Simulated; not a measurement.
# Cu$_{2}$Se: the relaxed cell by functional

The starting cell is an entry of the Crystallography Open Database (1945):

```yaml
crystal:
  lattice:
    - [0.00000, 2.92000, 2.92000]
    - [2.92000, 0.00000, 2.92000]
    - [2.92000, 2.92000, 0.00000]
  atoms:
    - { symbol: Cu, position: [0.25000, 0.25000, 0.25000] }
    - { symbol: Cu, position: [0.50000, 0.50000, 0.50000] }
    - { symbol: Se, position: [0.00000, 0.00000, 0.00000] }
```

Atoms and cell were relaxed at zero pressure with plane-wave PAW DFT (one set of PAW datasets, made under PBE, for all functionals; 420 eV; 9×9×9 Γ-centred mesh, fermi-dirac occupations of width 0.100 eV; no spin polarisation, no spin-orbit coupling, no dispersion correction), keeping the symmetry (F-43m, No. 216).

**Question.** How do the functionals compare with each other and with the entry?

**Answer.** The relaxed conventional cells:

```csv
functional,a (Å),volume (Å³/atom),formation energy (eV/atom)
LDA,5.626,14.84,0.053
PBEsol,5.692,15.37,0.048
PBE,5.803,16.28,0.045
the entry,5.840,16.60,–
```

LDA gives the smallest volume and PBE the largest, 9.8 % more, the usual order, since LDA overbinds and PBE's gradient terms loosen the lattice. Against the entry's volume: LDA -10.6 %, PBEsol -7.4 %, PBE -1.9 %. No verdict is drawn from this: the entry is old or was flagged in a check, so the entry may be off as well as the functionals. The formation energies span 0.01 eV an atom, lowest under PBE.

Caveats: each relaxation keeps the start's symmetry, so a distorted cell may lie lower; computed cells are at 0 K with fixed nuclei, while the entry holds thermal expansion, often some tenths of a per cent in volume and more in soft crystals; the relaxed cell lies far from the entry, by an error of the functional or of the entry; all formation energies are positive, so the entry may not be the true structure of this compound; formation energies are at zero smearing against the elements' usual phases under the same functional, gases as free molecules, uncorrected.

Cost: 4 timed runs behind this (inputs of 3 atoms) needed 5.1 to 11 s of wall time each, on 2 threads of AMD EPYC 9R45 (Zen 5). Launch command: `dft run input.yaml --threads 2 --pin off --max-ram 5632MiB --backend cpu --events-out ev --progress --plain --runs-dir out`. The hosts were shared, so the times are rough. The program was a development build.
